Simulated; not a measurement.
Polymorphs of Al3Cu2

The calculation used DFT r2SCAN, scalar-relativistic, plane waves, PAW. All cells share a 500 eV cutoff and Γ-centred k meshes spaced at most 0.3 Å⁻¹ (0.19 for metals, 2π included).

Temperature and zero-point effects are left out. The comparison covers the computed candidates alone. For metals, differences of a few meV/atom aren't resolved. No run is spin-polarised.

```csv
#,started from,space group,atoms,V (Å³/atom),ΔE (meV/atom),gap on mesh (eV)
1,database cell,P-3m1 (No. 164),5,14.5,0,0.00
2,"sites of a reported Ni3S2 cell, changed",R32 (No. 155),5,15.8,221,0.00
```

The lowest structure: Space group P-3m1 (No. 164), trigonal, a = 4.102 Å, c = 4.990 Å. Around Al on Wyckoff site a (1 atom of the primitive cell) lie 6 Cu at 2.50 Å and 6 Al at 2.94 Å; Al on Wyckoff site d (2 atoms of the primitive cell) has 5 Cu at 2.45–2.55 Å and 6 Al at 2.80–2.94 Å; Cu is coordinated by 8 Al at 2.45–2.55 Å and 3 Cu at 2.86 Å. Its energy against the elements is -0.19 eV/atom. The zero of energy is the lowest elemental structures computed at the same level; no fitted shifts are applied.

```
Al Cu
1.0
     4.10181    0.00000    0.00000
    -2.05091    3.55227    0.00000
     0.00000    0.00000    4.98986
Al Cu
3 2
Direct
  0.00000 0.00000 0.00000
  0.33333 0.66667 0.35017
  0.66667 0.33333 0.64983
  0.33333 0.66667 0.84017
  0.66667 0.33333 0.15983
```

The second: Space group R32 (No. 155), trigonal, a = 5.588 Å, c = 8.742 Å. Around Al lie 4 Cu at 2.42–2.49 Å and 6 Al at 2.96–2.99 Å; Cu is coordinated by 6 Al at 2.42–2.49 Å and 1 Cu at 2.45 Å.

Run times: 7 of the runs behind this took 4.1 s to 4.9 min of wall time each (median 33 s), on one thread of Arm Neoverse V1 or Arm Neoverse V2 (where recorded). Launch command of the longest: `dft run input.yaml --threads 1 --pin off --max-ram 2560MiB --backend cpu --events-out ev --progress --plain --runs-dir out`. Some hosts were shared with other jobs. The program was a development build.
